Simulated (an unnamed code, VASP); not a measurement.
**One calculation of AgI (Iodargyrite), two programs**

```xyz
4
Lattice="4.5900 0.0000 0.0000 -2.2950 3.9751 0.0000 0.0000 0.0000 7.5200" Properties=species:S:1:pos:R:3 pbc="T T T"
I     0.0000    2.6500    3.7600
I     2.2950    1.3250    0.0000
Ag    0.0000    2.6500    0.9776
Ag    2.2950    1.3250    4.7376
```

Alike in both runs: task single point; functional PBEsol; k mesh 7 × 7 × 4; occupations fermi-dirac, width 0.05 eV; no spin polarisation.

```csv
,VASP,unnamed code
version,VASP 6.6.1,unnamed code
potentials or method,"VASP PAW PBE potentials, release 64 (I, Ag)",unnamed-code PAW
plane-wave cutoff (eV),520,420
valence electrons in the cell,36,72
```

VASP gave:

| Quantity | Value |
| --- | --- |
| gap on the k mesh at the Fermi level (eV) | 1.24 |
| least direct gap on the mesh (eV) | 1.24 |
| pressure (GPa) | -0.8 |
| largest component of the traceless stress (GPa) | 0.31 |
| rms of the force components (eV/Å) | 0.045 |

**Question.** What did the unnamed code give for the same quantities?

**Answer.** gap on the k mesh at the Fermi level (eV): 1.24; least direct gap on the mesh (eV): 1.24; pressure (GPa): -0.7; largest component of the traceless stress (GPa): 0.31; rms of the force components (eV/Å): 0.046.

Atom by atom the forces differ by 0.000 eV/Å (rms over components). With one functional, cell and mesh, what is left measures potentials, basis and numerics. The two sets of potentials don't hold the same shells in valence.

Caveats: spin-orbit coupling is left out, which moves the levels of the heavy elements; the PAW data sets were made with another functional, which shifts forces and pressure a little (VASP); odd divisions of the mesh miss points on the zone boundary, where band edges often lie, so the gap on the mesh can be too wide (unnamed code); the PAW data sets come from PBE, with cores solved anew for the run's functional, which leaves a small shift of forces and pressure (unnamed code). PBEsol gaps usually lie below the measured ones, often by a third to a half.

Cost of the runs:

- unnamed code: 9 s of wall time on 2 threads of an Intel Xeon at 2.7 GHz, started by `dft run input.yaml --threads 2 --pin off --max-ram 5632MiB --backend cpu --events-out ev --progress --plain --runs-dir out`.

Each run was timed once on a host shared with other jobs, which can slow it. A run may also have computed things that aren't shown. The unnamed code was a development build. These times show the scale of the cost.
